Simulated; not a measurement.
**FePt3: magnetic states**

An exercise on one series of results from a longer session: the logs are not shown, and one member is left open.

Computed with an electronic-structure code (DFT PBE, scalar-relativistic, plane waves, PAW, unless a step's input says otherwise).

1 further run of the same task is left out (set aside as unsound or not needed).

## The structure to begin with

It takes space group Pm-3m (No. 221, cubic). Conventional cell: a = 3.864 Å, b = 3.864 Å, c = 3.864 Å, α = 90.00°, β = 90.00°, γ = 90.00°. Fe (site symmetry m-3m) is surrounded by 12 Pt at 2.73 Å. Around Pt (site symmetry 4/mmm) lie 4 Fe at 2.73 Å and 8 Pt at 2.73 Å.

Structure file:

```cif
data_structure
_symmetry_space_group_name_H-M 'P 1'
_symmetry_Int_Tables_number 1
_cell_length_a 3.8640
_cell_length_b 3.8640
_cell_length_c 3.8640
_cell_angle_alpha 90.000
_cell_angle_beta 90.000
_cell_angle_gamma 90.000
_cell_volume 57.69
loop_
_atom_site_label
_atom_site_type_symbol
_atom_site_fract_x
_atom_site_fract_y
_atom_site_fract_z
_atom_site_occupancy
Fe1 Fe 0.00000 0.00000 0.00000 1
Pt1 Pt 0.00000 0.50000 0.50000 1
Pt2 Pt 0.50000 0.00000 0.50000 1
Pt3 Pt 0.50000 0.50000 0.00000 1
```

The structure comes from the Crystallography Open Database; it is used as listed.

## The base input

File input.yaml:

```yaml
crystal:
  lattice:
    - [3.864, 0.0, 0.0]
    - [0.0, 3.864, 0.0]
    - [0.0, 0.0, 3.864]
  atoms:
    - { symbol: Fe, position: [0.0, 0.0, 0.0], spin: 3.64 }
    - { symbol: Pt, position: [0.0, 0.5, 0.5], spin: 0.47 }
    - { symbol: Pt, position: [0.5, 0.0, 0.5], spin: 0.47 }
    - { symbol: Pt, position: [0.5, 0.5, 0.0], spin: 0.47 }
basis:
  ecutwfc: 420
kpoints:
  mp_grid: { grid: [12, 12, 12] }
hamiltonian:
  xc: pbe
scf:
  occupations: { method: gaussian, width: 0.1 }
output:
  forces: true
  stress: true
  eigenvalues: true
  populations: true
magnetization:
  spin_polarized: true
```

It was run beforehand and gave: -10512.5631 eV/atom at zero smearing, pressure 9.20 GPa, largest force 0.000 eV/Å, no gap on the mesh, site moments Fe +3.27, Pt +0.38 (×3) μB, in 11 SCF cycles and 36 s.

The first run:

File input.yaml:

```yaml
crystal:
  lattice:
    - [3.864, 0.0, 0.0]
    - [0.0, 3.864, 0.0]
    - [0.0, 0.0, 3.864]
  atoms:
    - { symbol: Fe, position: [0.0, 0.0, 0.0] }
    - { symbol: Pt, position: [0.0, 0.5, 0.5] }
    - { symbol: Pt, position: [0.5, 0.0, 0.5] }
    - { symbol: Pt, position: [0.5, 0.5, 0.0] }
basis:
  ecutwfc: 420
kpoints:
  mp_grid: { grid: [12, 12, 12] }
hamiltonian:
  xc: pbe
scf:
  occupations: { method: gaussian, width: 0.1 }
  lower_state_search: "off"
output:
  forces: true
  stress: true
  eigenvalues: true
```

On the command line:

```sh
$ dft run input.yaml --threads 1 --pin off --max-ram 2560MiB --backend cpu --events-out ev --progress --plain --runs-dir out
```

Among the steps run: Start: no spin polarisation; Start: ferromagnetic; Magnetic start: large parallel starting moments; Magnetic start: antiferromagnetic, doubled cell, propagation vector (0, 0, 1/2); Start: antiferromagnetic, doubled cell, propagation vector (0, 1/2, 1/2); Magnetic start: antiferromagnetic, doubled cell, propagation vector (1/2, 1/2, 1/2); Start: small parallel starting moments.

One of the session's tables, all rows but one given; the rest of the session is left out.

It belongs to the step «The magnetic starts in order of energy». 

```
                                                              start  energy above the lowest (meV/atom)  pressure (GPa)
  antiferromagnetic, doubled cell, propagation vector (0, 1/2, 1/2)                                0.00             7.9
    antiferromagnetic, doubled cell, propagation vector (0, 0, 1/2)                                4.27             8.2
                                                      ferromagnetic                                22.3             9.2
                                    large parallel starting moments                                22.3             9.2
                                    small parallel starting moments                                22.3             9.2
antiferromagnetic, doubled cell, propagation vector (1/2, 1/2, 1/2)                                   ?               ?
                                                            no spin                                 283            -0.3
```

Q: Estimate the row for antiferromagnetic, doubled cell, propagation vector (1/2, 1/2, 1/2) from the others.

As computed: energy above the lowest (meV/atom): 26.2; pressure (GPa): 9.0. In the column «energy above the lowest (meV/atom)» it lies between small parallel starting moments (22.3) and no spin (283).

Time and hardware: 8 of the runs behind this (PBE single point; inputs of 4 to 8 atoms) took 8.8 s to 2.3 min of wall time each (median 44 s), on one thread of Arm Neoverse V2. The hosts were shared, and the program was a development build.
